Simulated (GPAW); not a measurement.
Runs of GPAW 26.7.0 on SrFeO3. Symmetry: Pm-3m, No. 221, cubic system. Conventional cell: a = 3.829 Å, b = 3.829 Å, c = 3.829 Å, α = 90.00°, β = 90.00°, γ = 90.00°. Sr (site symmetry m-3m) has 12 O at 2.71 Å as nearest neighbours. Fe (site symmetry m-3m) is surrounded by 6 O at 1.91 Å. O (site symmetry 4/mmm) is surrounded by 2 Fe at 1.91 Å. The cell is a database's computed one.

| level | potentials or basis | eigensolver | pressure (GPa) | moment (μB) |
| --- | --- | --- | --- | --- |
| r2SCAN | GPAW PAW data sets (gpaw-data 1.2.1), pw | - | 1.0 | (c) |
| RPBE | the program's PAW data sets (release 1.2.1) made for this functional, pw | - | 7.9 | 3.11 |
| revPBE | the program's PAW data sets (release 1.2.1) made for this functional, pw | - | 6.4 | 3.10 |
| PBEsol | PAW data sets generated in the run's folder for this functional, pw | - | -4.7 | 3.10 |
| PBE | GPAW PAW data sets (gpaw-data 1.2.1), pw | - | 2.4 | 3.10 |
| BLYP | PAW data sets generated in the run's folder for this functional, pw | davidson | (a) | 3.09 |
| LDA | the program's PAW data sets (release 1.2.1) made for this functional, pw | - | (b) | 3.09 |

Alike in all rows: task band structure; spin collinear, ferromagnetic start; cell as given; k mesh 5 × 5 × 5; cutoff (eV) 800; smearing fermi-dirac 0.05 eV.

Question: Estimate the missing entries.

Answer: (a) 6.5; (b) -11.8; (c) 3.80.

Caveats: a cell with one magnetic atom can't hold antiferromagnetic order, which such compounds often take; the PAW data sets were made with another functional, which shifts forces and pressure a little (some runs).

Wall times with 5 atoms in the input: LDA band structure, 2.3 min; PBE band structure, 2.3 min; PBEsol band structure, 2.4 min; revPBE band structure, 2.4 min; RPBE band structure, 2.5 min; BLYP band structure, 2.7 min; r2SCAN band structure, 5.6 min. They ran on one thread of Arm Neoverse V2. This isn't a like-for-like benchmark. The hosts were shared with other jobs.
